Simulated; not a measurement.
Crystal: CuO.

```
Cu O
1.0
     2.30558   -1.72961    0.07281
     2.31576    1.74354    0.04815
    -0.70809   -0.03897    5.12907
Cu O
2 2
Direct
  0.01425 0.47965 0.06043
  0.47088 0.15407 0.47412
  0.56927 0.29603 0.26394
  0.44560 0.57025 0.70150
```

The cell isn't the ideal one: all atoms moved at random, sigma 0.25 Å a component, cell strained at random, sigma 0.03.

Base run:

* Program: an electronic-structure code
* Functional: PBE
* Potentials or basis: SPMS NC
* Cutoff: 1034 eV (not typed: the program's choice for these potentials)
* k mesh: 10 × 10 × 5
* Occupations: fermi-dirac, width 0.05 eV
* Spin: no spin polarisation

Its results: band gap on the k mesh none (metal or under the smearing width); pressure 99.3 GPa; largest force 42.619 eV/Å.

Problem. The run is repeated on the same cell with these changes: potentials or basis from SPMS NC to built-in PAW earlier set; cutoff from 1034 eV (not typed: the program's choice for these potentials) to 930 eV (not typed: the program's choice for these potentials). What comes out?

Solution. Band gap on the k mesh none (metal or under the smearing width); pressure 97.8 GPa; largest force 42.176 eV/Å.

Caveats: the cell as given lies far from equilibrium; the run has no spin polarisation; semilocal functionals often make such compounds metallic where correlation or magnetic order opens a gap, which also shifts bond lengths; forces of over 1 eV/Å show positions far from the minimum, so gaps and moduli don't describe the material at rest.

Two timed runs behind this (PBE band structure; inputs of 4 atoms) took 1.9 min of wall time each, on 2 threads of Arm Neoverse V1. Launch command: `dft run input.yaml --threads 2 --pin off --max-ram 5632MiB --backend cpu --events-out ev --progress --plain --runs-dir out`. The hosts were shared, so the times are rough. The program was a development build.
